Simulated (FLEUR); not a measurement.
# MgSi (Cmcm) in FLEUR: notebook, part 2 of 2

FLEUR MaX-R8.1 (later development tree). Earlier steps stand in the parts before.

**3. Equation of state, r2SCAN, 16.63 Å³/atom (volume scaled by 0.94)**

Changes to inp.xml since step 2:

```diff
@@ -6,3 +6,3 @@
    <calculationSetup>
-      <cutoffs Kmax="4.21" Gmax="13.0" GmaxXC="13.0" numbands="0"/>
+      <cutoffs Kmax="4.36" Gmax="13.5" GmaxXC="13.5" numbands="0"/>
       <scfLoop itmax="80" minDistance="0.0001" maxIterBroyd="30" imix="Anderson" alpha="0.05" precondParam="0.0" spinf="2.0" sdNocoIR="T"/>
@@ -27,3 +27,3 @@
       <xi:include xmlns:xi="http://www.w3.org/2001/XInclude" href="sym.xml"> </xi:include>
-      <bulkLattice scale="1.0">
+      <bulkLattice scale="0.9795861087">
          <bravaisMatrix>
@@ -37,3 +37,3 @@
       <species name="Silicon (Si)" element="Si" atomicNumber="14">
-         <mtSphere radius="2.33" gridPoints="771" logIncrement="0.015"/>
+         <mtSphere radius="2.25" gridPoints="771" logIncrement="0.015"/>
          <atomicCutoffs lmax="9" lnonsphr="9"/>
@@ -52,3 +52,3 @@
       <species name="Magnesium (Mg)" element="Mg" atomicNumber="12">
-         <mtSphere radius="2.63" gridPoints="869" logIncrement="0.013"/>
+         <mtSphere radius="2.55" gridPoints="869" logIncrement="0.013"/>
          <atomicCutoffs lmax="10" lnonsphr="10"/>
```

Potentials or basis: all-electron, FLAPW.

Command:

```bash
$ inpgen -f crystal.txt -profile fastHighL
$ # inp.xml edited to the form shown
$ fleur_MPI
```

The log of the run:

```text
Welcome to FLEUR        (www.flapw.de)
      MaX-Release 8.1          (www.max-centre.eu)
 func_ids         498         497         498         497
 MetaGGA potential functional detected - V_tau will be computed
 Auxiliary Potential for radial basis: exchange=         117  correlation=         130
The functional 'Re-regularized SCAN exchange by Furness et al' is an exchange functional, it belongs to the 'MGGA' family and is defined in the reference(s):
[1] J. W. Furness, A. D. Kaplan, J. Ning, J. P. Perdew, and J. Sun.,  J. Phys. Chem. Lett. 11, 8208-8215 (2020)
[2] J. W. Furness, A. D. Kaplan, J. Ning, J. P. Perdew, and J. Sun.,  J. Phys. Chem. Lett. 11, 9248-9248 (2020)
The functional 'Re-regularized SCAN correlation by Furness et al' is a correlation functional, it belongs to the 'MGGA' family and is defined in the reference(s):
[1] J. W. Furness, A. D. Kaplan, J. Ning, J. P. Perdew, and J. Sun.,  J. Phys. Chem. Lett. 11, 8208-8215 (2020)
[2] J. W. Furness, A. D. Kaplan, J. Ning, J. P. Perdew, and J. Sun.,  J. Phys. Chem. Lett. 11, 9248-9248 (2020)
 Using same functional for VXC and EXC

 ========== k-point set info ==========
 Selected k-point list: default-1
 k-point list type: mesh
 9 x 9 x 6
 Number of k points: 100

 ------------Calculation Setup---------------------------
 Number of MPI-tasks      :            1
 Number of PE/node        :            1
 Number of OMP-threads    :            1
 Most efficient MPI parallelization for:
           1           2           4           5          10          20          25          50         100
 Additional eigenvalue parallelization possible
 Number of basis functions:          788
 Approximate size of matrices (H+S) per k-point:         0.009 GB
 --------------------------------------------------------
The functional 'Hammer, Hansen, and Norskov' is an exchange functional, it belongs to the 'GGA' family and is defined in the reference(s):
[1] B. Hammer, L. B. Hansen, and J. K. Nørskov.,  Phys. Rev. B 59, 7413 (1999)
The functional 'Perdew, Burke & Ernzerhof' is a correlation functional, it belongs to the 'GGA' family and is defined in the reference(s):
[1] J. P. Perdew, K. Burke, and M. Ernzerhof.,  Phys. Rev. Lett. 77, 3865 (1996)
[2] J. P. Perdew, K. Burke, and M. Ernzerhof.,  Phys. Rev. Lett. 78, 1396 (1997)
 Using same functional for VXC and EXC
 Using auxiliary GGA potential for the first iteration of MetaGGA calculation.
 Reset of history
 Reset of history
 Iteration:     1   Distance:      12.07953258 me/bohr^3
The functional 'Hammer, Hansen, and Norskov' is an exchange functional, it belongs to the 'GGA' family and is defined in the reference(s):
[1] B. Hammer, L. B. Hansen, and J. K. Nørskov.,  Phys. Rev. B 59, 7413 (1999)
The functional 'Perdew, Burke & Ernzerhof' is a correlation functional, it belongs to the 'GGA' family and is defined in the reference(s):
[1] J. P. Perdew, K. Burke, and M. Ernzerhof.,  Phys. Rev. Lett. 77, 3865 (1996)
[2] J. P. Perdew, K. Burke, and M. Ernzerhof.,  Phys. Rev. Lett. 78, 1396 (1997)
 Using same functional for VXC and EXC
 Iteration:     2   Distance:      11.66863015 me/bohr^3
The functional 'Hammer, Hansen, and Norskov' is an exchange functional, it belongs to the 'GGA' family and is defined in the reference(s):
[1] B. Hammer, L. B. Hansen, and J. K. Nørskov.,  Phys. Rev. B 59, 7413 (1999)
The functional 'Perdew, Burke & Ernzerhof' is a correlation functional, it belongs to the 'GGA' family and is defined in the reference(s):
[1] J. P. Perdew, K. Burke, and M. Ernzerhof.,  Phys. Rev. Lett. 77, 3865 (1996)
[2] J. P. Perdew, K. Burke, and M. Ernzerhof.,  Phys. Rev. Lett. 78, 1396 (1997)
 Using same functional for VXC and EXC
 Iteration:     3   Distance:      10.99830482 me/bohr^3
The functional 'Hammer, Hansen, and Norskov' is an exchange functional, it belongs to the 'GGA' family and is defined in the reference(s):
[1] B. Hammer, L. B. Hansen, and J. K. Nørskov.,  Phys. Rev. B 59, 7413 (1999)
The functional 'Perdew, Burke & Ernzerhof' is a correlation functional, it belongs to the 'GGA' family and is defined in the reference(s):
[1] J. P. Perdew, K. Burke, and M. Ernzerhof.,  Phys. Rev. Lett. 77, 3865 (1996)
[2] J. P. Perdew, K. Burke, and M. Ernzerhof.,  Phys. Rev. Lett. 78, 1396 (1997)
 Using same functional for VXC and EXC
 Iteration:     4   Distance:       3.44687135 me/bohr^3
The functional 'Hammer, Hansen, and Norskov' is an exchange functional, it belongs to the 'GGA' family and is defined in the reference(s):
[1] B. Hammer, L. B. Hansen, and J. K. Nørskov.,  Phys. Rev. B 59, 7413 (1999)
The functional 'Perdew, Burke & Ernzerhof' is a correlation functional, it belongs to the 'GGA' family and is defined in the reference(s):
[1] J. P. Perdew, K. Burke, and M. Ernzerhof.,  Phys. Rev. Lett. 77, 3865 (1996)
[2] J. P. Perdew, K. Burke, and M. Ernzerhof.,  Phys. Rev. Lett. 78, 1396 (1997)
 Using same functional for VXC and EXC
 Iteration:     5   Distance:       1.38986204 me/bohr^3
The functional 'Hammer, Hansen, and Norskov' is an exchange functional, it belongs to the 'GGA' family and is defined in the reference(s):
[... 53 lines left out ...]
 Using same functional for VXC and EXC
 Iteration:    13   Distance:       0.00117786 me/bohr^3
The functional 'Hammer, Hansen, and Norskov' is an exchange functional, it belongs to the 'GGA' family and is defined in the reference(s):
[1] B. Hammer, L. B. Hansen, and J. K. Nørskov.,  Phys. Rev. B 59, 7413 (1999)
The functional 'Perdew, Burke & Ernzerhof' is a correlation functional, it belongs to the 'GGA' family and is defined in the reference(s):
[1] J. P. Perdew, K. Burke, and M. Ernzerhof.,  Phys. Rev. Lett. 77, 3865 (1996)
[2] J. P. Perdew, K. Burke, and M. Ernzerhof.,  Phys. Rev. Lett. 78, 1396 (1997)
 Using same functional for VXC and EXC
 Iteration:    14   Distance:       0.00020248 me/bohr^3
The functional 'Hammer, Hansen, and Norskov' is an exchange functional, it belongs to the 'GGA' family and is defined in the reference(s):
[1] B. Hammer, L. B. Hansen, and J. K. Nørskov.,  Phys. Rev. B 59, 7413 (1999)
The functional 'Perdew, Burke & Ernzerhof' is a correlation functional, it belongs to the 'GGA' family and is defined in the reference(s):
[1] J. P. Perdew, K. Burke, and M. Ernzerhof.,  Phys. Rev. Lett. 77, 3865 (1996)
[2] J. P. Perdew, K. Burke, and M. Ernzerhof.,  Phys. Rev. Lett. 78, 1396 (1997)
 Using same functional for VXC and EXC
 Iteration:    15   Distance:       0.00016963 me/bohr^3
The functional 'Hammer, Hansen, and Norskov' is an exchange functional, it belongs to the 'GGA' family and is defined in the reference(s):
[1] B. Hammer, L. B. Hansen, and J. K. Nørskov.,  Phys. Rev. B 59, 7413 (1999)
The functional 'Perdew, Burke & Ernzerhof' is a correlation functional, it belongs to the 'GGA' family and is defined in the reference(s):
[1] J. P. Perdew, K. Burke, and M. Ernzerhof.,  Phys. Rev. Lett. 77, 3865 (1996)
[2] J. P. Perdew, K. Burke, and M. Ernzerhof.,  Phys. Rev. Lett. 78, 1396 (1997)
 Using same functional for VXC and EXC
 Iteration:    16   Distance:       0.00003020 me/bohr^3

 ********************************************************************
 Run finished successfully
 Stop message:
   all done
 ********************************************************************
```

Run time: 6.1 min. Hardware: 1 thread of Arm Neoverse V2, shared host; peak memory 0.16 GiB.

Results:

```
Free energy                                           : -26697.8415 eV
Band gap on the k mesh                                : none (metal or under the smearing width)
Valence electrons inside the program's atomic spheres : Si 10.29; Mg 9.01 (radii Si 2.25, Mg 2.55 bohr)
```

Caveat: the meta-GGA is that of a development version, with a GGA for the radial functions and cores and without core tails.

**4. Equation of state, r2SCAN, 16.98 Å³/atom (volume scaled by 0.96)**

Changes to inp.xml since step 3:

```diff
@@ -27,3 +27,3 @@
       <xi:include xmlns:xi="http://www.w3.org/2001/XInclude" href="sym.xml"> </xi:include>
-      <bulkLattice scale="0.9795861087">
+      <bulkLattice scale="0.9864848297">
          <bravaisMatrix>
```

Command:

```bash
$ inpgen -f crystal.txt -profile fastHighL
$ # inp.xml edited to the form shown
$ fleur_MPI
```

It took 6.1 min on 1 thread of Arm Neoverse V2, shared host; peak memory 0.16 GiB.

The run converged. Its results:

* Free energy: -26697.8618 eV
* Band gap on the k mesh: none (metal or under the smearing width)
* Valence electrons inside the program's atomic spheres: Si 10.27; Mg 8.98 (radii Si 2.25, Mg 2.55 bohr)

Caveat: the meta-GGA is that of a development version, with a GGA for the radial functions and cores and without core tails.

**5. Equation of state, r2SCAN, 17.69 Å³/atom**

Changes to inp.xml since step 4:

```diff
@@ -27,3 +27,3 @@
       <xi:include xmlns:xi="http://www.w3.org/2001/XInclude" href="sym.xml"> </xi:include>
-      <bulkLattice scale="0.9864848297">
+      <bulkLattice scale="1.0000000000">
          <bravaisMatrix>
```

Command:

```bash
$ inpgen -f crystal.txt -profile fastHighL
$ # inp.xml edited to the form shown
$ fleur_MPI
```

Wall time 7 min (1 thread of Arm Neoverse V2, shared host); peak memory 0.16 GiB.

Results (log left out):

| Item | Value |
| --- | --- |
| Free energy | -26697.8643 eV |
| Band gap on the k mesh | none (metal or under the smearing width) |
| Valence electrons inside the program's atomic spheres | Si 10.23; Mg 8.93 (radii Si 2.25, Mg 2.55 bohr) |

Caveat: the meta-GGA is that of a development version, with a GGA for the radial functions and cores and without core tails.

**6. Equation of state, r2SCAN, 18.40 Å³/atom (volume scaled by 1.04)**

Changes to inp.xml since step 5:

```diff
@@ -27,3 +27,3 @@
       <xi:include xmlns:xi="http://www.w3.org/2001/XInclude" href="sym.xml"> </xi:include>
-      <bulkLattice scale="1.0000000000">
+      <bulkLattice scale="1.0131594038">
          <bravaisMatrix>
```

Potentials or basis: all-electron, FLAPW.

Command:

```bash
$ inpgen -f crystal.txt -profile fastHighL
$ # inp.xml edited to the form shown
$ fleur_MPI
```

Wall time 7.2 min (1 thread of Arm Neoverse V2, shared host); peak memory 0.16 GiB.

The run converged. Its results:

- Free energy: -26697.8249 eV
- Band gap on the k mesh: none (metal or under the smearing width)
- Valence electrons inside the program's atomic spheres: Si 10.20; Mg 8.88 (radii Si 2.25, Mg 2.55 bohr)

Caveat: the meta-GGA is that of a development version, with a GGA for the radial functions and cores and without core tails.

**7. Equation of state, r2SCAN, 18.75 Å³/atom (volume scaled by 1.06)**

Changes to inp.xml since step 6:

```diff
@@ -27,3 +27,3 @@
       <xi:include xmlns:xi="http://www.w3.org/2001/XInclude" href="sym.xml"> </xi:include>
-      <bulkLattice scale="1.0131594038">
+      <bulkLattice scale="1.0196128224">
          <bravaisMatrix>
```

Command:

```bash
$ inpgen -f crystal.txt -profile fastHighL
$ # inp.xml edited to the form shown
$ fleur_MPI
```

It took 8 min on 1 thread of Arm Neoverse V2, shared host; peak memory 0.16 GiB.

The run converged. Its results:

| Property | Result |
| --- | --- |
| Free energy | -26697.7922 eV |
| Band gap on the k mesh | none (metal or under the smearing width) |
| Valence electrons inside the program's atomic spheres | Si 10.19; Mg 8.86 (radii Si 2.25, Mg 2.55 bohr) |

Caveat: the meta-GGA is that of a development version, with a GGA for the radial functions and cores and without core tails.

**8. Equation of state, r2SCAN**

Potentials or basis: all-electron, FLAPW.

No new run: the results of the series are fitted here.

What came out:

```
Equilibrium volume                        : 17.37 Å³/atom
Bulk modulus at fixed shape and positions : 64 GPa
```

Energy against volume, from the lowest point:
| volume (Å³/atom) | energy (meV/atom) |
| --- | --- |
| 16.630 | 5.71 |
| 16.984 | 0.62 |
| 17.692 | 0.00 |
| 18.400 | 9.86 |
| 18.754 | 18.04 |

Caveat: the meta-GGA is that of a development version, with a GGA for the radial functions and cores and without core tails; the cell was scaled at fixed shape and fractional positions, which overstates the stiffness of a crystal with free parameters, most of all of layers and chains.
